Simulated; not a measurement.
The system is Mg5Se.

```
Se Mg
1.0
     5.42047   -1.72051    0.00000
     5.42047    1.72051    0.00000
    -2.39049    0.00000    7.55143
Se Mg
1 5
Direct
  0.58323 0.58323 0.70353
  0.27959 0.27959 0.67299
  0.95013 0.95013 0.45440
  0.65687 0.65687 0.29167
  0.33964 0.33964 0.10467
  0.02386 0.02386 0.93941
```

The cell comes from a database or a generator and needn't be the stable form of this composition.

```yaml
Program: an electronic-structure code
Task: relaxation of cell and atoms
Functional: PBEsol
Potentials_or_basis: built-in PAW
Cutoff: "420 eV (not typed: the program's choice for these potentials)"
k_mesh: 8 × 8 × 4
Occupations: fermi-dirac, width 0.05 eV
Spin: no spin polarisation
```

At the start: volume 23.47 Å³/atom.

**Question.** How do energy, volume and symmetry change on relaxing?

**Answer.** It ends after 6 steps and the volume is 22.78 Å³/atom (-3.0 %); space group Cm (No. 8, to 0.05 Å).

Step by step:
| step | energy change (eV) | largest force (eV/Å) | volume (Å³) |
| --- | --- | --- | --- |
| 1 | 0.0000 | 0.1123 | 140.85 |
| 2 | -0.0205 | 0.0349 | 137.75 |
| 3 | -0.0225 | 0.0229 | 136.68 |
| 4 | -0.0228 | 0.0200 | 136.80 |
| 5 | -0.0231 | 0.0069 | 136.69 |
| 6 | -0.0229 | 0.0069 | 136.69 |

Final structure:
```xyz
6
Lattice="5.3200 -1.7261 0.0482 5.3200 1.7261 0.0482 -2.2790 0.0000 7.4221" Properties=species:S:1:pos:R:3 pbc="T T T"
Se    4.6384    0.0000    5.2700
Mg    1.4690    0.0000    5.0198
Mg    9.0796    0.0000    3.4729
Mg    6.3016    0.0000    2.2482
Mg    3.3422    0.0000    0.8038
Mg   -1.9009    0.0000    6.9617
```

Caveat: the plane-wave basis is chosen anew once the cell has moved, so the energies of steps on either side of that aren't comparable; the PAW data sets come from PBE, with cores solved anew for the run's functional, which leaves a small shift of forces and pressure.

A run of the PBEsol cell relaxation behind this (6 atoms in its input) needed 3.1 min of wall time on one thread of Intel Xeon at 2.3 GHz, with a peak memory of 0.65 GiB. Command: `dft run input.yaml --threads 1 --pin off --max-ram 3584MiB --backend cpu --events-out ev --progress --plain --runs-dir out`. The host was shared, so the time is rough. The program was a development build.
